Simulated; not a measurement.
## Two states of Ba2CuWO6

```xyz
10
Lattice="-2.7635 2.7635 4.2893 2.7635 -2.7635 4.2893 2.7635 2.7635 -4.2893" Properties=species:S:1:pos:R:3 pbc="T T T"
Ba    0.0000    2.7635    2.1447
Ba    2.7635    0.0000    2.1447
Cu    0.0000    0.0000    0.0000
W     0.0000    0.0000    4.2893
O     1.5034    1.3154    0.0000
O     1.4481   -1.2602    4.2893
O     1.2602    1.4481    4.2893
O     1.3154    4.0237    0.0000
O     0.0000    0.0000    2.4020
O     0.0000    0.0000    6.1766
```

Level: PBE, with U_eff = 1.71 eV on Cu d, U_eff = 0.52 eV on W d (all-electron-ortho-atomic projectors); 420 eV; 5×5×5 Γ-centred mesh; methfessel-paxton occupations (width 0.1241 eV); the program, fixed geometry.

State A: no moments (no spin polarisation). State B: Cu3 down (collinear spin).

Question: Which state is lower, and how do they differ?

Answer: State B is lower by 18.2 meV an atom at zero smearing.

```
state  free energy (meV/atom)  largest moment in a small sphere (μB)  net moment (μB/cell)  gap on mesh (eV)  pressure (GPa)  largest force (eV/Å)
    A                    18.3                                   0.00                  0.00             metal             8.9                  0.85
    B                     0.0                                   0.65                  0.99              0.29             9.0                  0.90
```

Origin: a database entry at a rescaled volume. Caveats: an odd or shifted mesh can miss the band edges, so this level's true gap may be smaller; no spin-orbit coupling, which can shift this gap by tenths of an eV; the gap is not wide against the smearing; odd electron count without spin polarisation, so a magnetic state may lie lower; the k mesh is coarse if the cell is a metal.

Time and hardware: of two timed runs behind this (inputs of 10 atoms), the shorter took 46 s of wall time and the longer 2.7 min, on 2 threads (processor not recorded). The program was a development build.
